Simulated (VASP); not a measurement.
PbAu2:

```
Pb Au
1.0
     0.00000    3.96350    3.96350
     3.96350    0.00000    3.96350
     3.96350    3.96350    0.00000
Pb Au
2 4
Direct
  0.75000 0.75000 0.75000
  0.50000 0.50000 0.50000
  0.12500 0.62500 0.12500
  0.12500 0.12500 0.62500
  0.62500 0.12500 0.12500
  0.12500 0.12500 0.12500
```

```yaml
Program: VASP 6.6.1
Task: relaxation of cell and atoms
Functional: RPBE
Dispersion: D4
Potentials_or_basis: VASP PAW PBE potentials, release 64 (Pb_d, Au)
Cutoff: 600 eV
k_mesh: 6 × 6 × 6
Occupations: fermi-dirac, width 0.05 eV
Spin: no spin polarisation
```

At the start: pressure 3.0 GPa; volume 20.75 Å³/atom.

Q: Where does the relaxation end?

A: Over 3 steps the energy falls by 5.6 meV/atom and the volume is 21.38 Å³/atom (+3.0 %); space group Fd-3m (No. 227, to 0.05 Å).

Step by step:
```csv
step,energy change (eV),largest force (eV/Å),pressure (GPa),volume (Å³)
1,0.0000,0.0000,2.99,124.53
2,-0.0088,0.0000,-2.28,131.65
3,-0.0335,0.0000,0.00,128.26
```

Final structure:
```xyz
6
Lattice="0.0000 4.0027 4.0027 4.0027 0.0000 4.0027 4.0027 4.0027 0.0000" Properties=species:S:1:pos:R:3 pbc="T T T"
Pb    6.0041    6.0041    6.0041
Pb    4.0027    4.0027    4.0027
Au    3.0020    1.0007    3.0020
Au    3.0020    3.0020    1.0007
Au    1.0007    3.0020    3.0020
Au    1.0007    1.0007    1.0007
```

Caveat: the PAW data sets were made with another functional, which shifts forces and pressure a little; pairwise dispersion overbinds metals, which lowers pressure and volume.

Run time: the RPBE+D4 cell relaxation behind this (6 atoms in its input) took 4.1 min (wall time) on one MPI rank of Intel Xeon 6975P-C (Granite Rapids). Launch command: `mpirun -np 1 vasp_std > vasp.out`. The host was shared with other jobs.
